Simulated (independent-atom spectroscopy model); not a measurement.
**NaBiF₆: neutron scattering length density**

Material: NaBiF₆, density 4.391 g/cm³ (from a cell in the Crystallography Open Database). Calculated from tabulated bound coherent scattering lengths (real part) and cross sections, with absorption scaled as 1/v; nuclear scattering only.

Input settings:

```yaml
task: "neutron"
elements: ["Na", "Bi", "F"]
counts: [1, 1, 6]
density: 4.391   # g/cm^3
wavelength: 0.5   # A
hydrogen: "none present"
```

Wavelength 0.5 Å.

- Scattering length density: 3.52 × 10⁻⁶ Å⁻²
- Critical q: 0.0133 Å⁻¹
- Absorption coefficient: 0.00132 cm⁻¹
- Incoherent coefficient: 0.0125 cm⁻¹
- N × coherent cross section (no crystal structure): 0.267 cm⁻¹
- 1/e length, absorption and incoherent: 725 mm
- X-ray scattering length density at Cu Kα (rₑNΣf₁, Henke): 31.2 × 10⁻⁶ Å⁻²
